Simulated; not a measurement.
# Structure relaxation of NaAsF6

These are results of an electronic-structure code, DFT PBE, scalar-relativistic, plane waves, PAW, not measurements. Cutoff 420 eV, Γ-centred k mesh, Gaussian smearing, no spin polarisation in the final step.

The start is a database structure of NaAsF6, space group Fm-3m (No. 225).

```
CELL_PARAMETERS angstrom
0.00000 3.98305 3.98305
3.98305 0.00000 3.98305
3.98305 3.98305 0.00000
ATOMIC_POSITIONS crystal
Na 0.50000 0.50000 0.50000
As 0.00000 0.00000 0.00000
F 0.78163 0.78163 0.21837
F 0.21837 0.78163 0.21837
F 0.78163 0.21837 0.21837
F 0.21837 0.21837 0.78163
F 0.78163 0.21837 0.78163
F 0.21837 0.78163 0.78163
```

Steps on the 4×4×4 mesh (8 atoms). 6 of 6 steps are shown, and the free energy counts from the last. Trial steps that were taken back and renewals of the plane-wave basis can be among the rows.

| step | ΔF (meV/atom) | V (Å³/atom) | P (GPa) | largest force component (eV/Å) |
| --- | --- | --- | --- | --- |
| 1 | 12.6 | 15.80 | 4.19 | 0.488 |
| 2 | 6.9 | 16.22 | 2.09 | 0.207 |
| 3 | 5.9 | 16.77 | 0.09 | 0.004 |
| 4 | 0.8 | 16.77 | 0.68 | 0.007 |
| 5 | 1.1 | 17.07 | 0.19 | 0.006 |
| 6 | 0.0 | 17.07 | 0.24 | 0.005 |

A final relaxation ran on a 6×6×6 mesh. The relaxed crystal, Fm-3m (No. 225):

Space group Fm-3m (No. 225). a = 8.205 Å, b = 8.205 Å, c = 8.205 Å, α = 90.00°, β = 90.00°, γ = 90.00°
```csv
atom,site,symmetry,x,y,z
Na,4b,m-3m,0.5000,0.0000,0.0000
As,4a,m-3m,0.0000,0.0000,0.0000
F,24e,4m.m,0.0000,0.0000,0.7851
```

| Quantity | Value |
| --- | --- |
| Volume per atom | 17.26 Å³ |
| Density | 2.55 g/cm³ |
| Energy over the elements | -2.368 eV/atom |
| Gap on the 6×6×6 mesh | 5.11 eV |

Formation energies are uncorrected and refer to the elements' standard structures at the same level (F₂ as a molecule).

The final run used a 6×6×6 mesh on its 8-atom cell and 0.02 eV smearing.

Symmetry constrained the relaxation, so the result can be a saddle point.

Cost: 3 runs of about 1.4 core-minutes in all, on Arm Neoverse N1 (shared hosts).